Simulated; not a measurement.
**How much do the gradients of SiP2O7 depend on the method?**

Cell: a COD entry, ions relaxed with PBE at fixed cell.

Space group P6_3/m (No. 176); a = 4.7158, c = 11.9170 Å, γ = 120.00°.

```
site  Wyckoff  site symmetry       x       y       z
  Si       2b           -3..  0.0000  0.0000  0.0000
   P       4f            3..  0.6667  0.3333  0.3808
  O7      12i              1  0.9450  0.2735  0.0868
 O13       2d           -6..  0.6667  0.3333  0.2500
```

One atom of each set is listed.

First run. Computed with an electronic-structure code: DFT, PBE, plane waves and PAW, scalar-relativistic, 420 eV cutoff, Γ-centred 6×6×2 k-points, Fermi–Dirac smearing 0.02 eV.

| site | V_zz (10²¹ V/m²) | η |
| --- | --- | --- |
| Si | 0.23 | 0.00 |
| P | 4.11 | 0.00 |
| O7 | 12.11 | 0.30 |
| O13 | 15.91 | 0.00 |

Second run. The same atoms and settings, except that the functional is r2SCAN and the cutoff is 500 eV.

**Question.** What does the second run give?

**Answer.** 

```json
{"site": "Si", "V_zz": "0.23", "η": "0.00", "change of V_zz": "0.00"}
{"site": "P", "V_zz": "4.30", "η": "0.00", "change of V_zz": "+0.19"}
{"site": "O7", "V_zz": "12.27", "η": "0.31", "change of V_zz": "+0.16"}
{"site": "O13", "V_zz": "16.16", "η": "0.00", "change of V_zz": "+0.25"}
```

The largest change of V_zz is on O13, from 15.91 to 16.16. In per cent, |V_zz| changes by +5 on P, +1 to +2 on O (all sites that start above 0.5).

The database positions were far from equilibrium, so the relaxed structure may not be the compound's real one.
For the first run: At this cell the PBE pressure is 5 GPa (principal stresses up to 8 GPa in size), so with PBE the cell would grow if it were relaxed.
For the second run: The largest force is 0.5 eV/Å, so the atoms aren't at the calculated equilibrium and relaxing them would move these values.

Of two timed runs behind this (inputs of 20 atoms), the shorter took 24 s of wall time and the longer 50 s, on 4 threads of Intel Xeon Platinum 8259CL (Skylake/Cascade Lake). Launch command: `dft run input.yaml --threads 4 --pin off --max-ram 8192MiB --backend cpu --events-out ev --progress --plain --runs-dir out`. The hosts were shared, and the program was a development build.
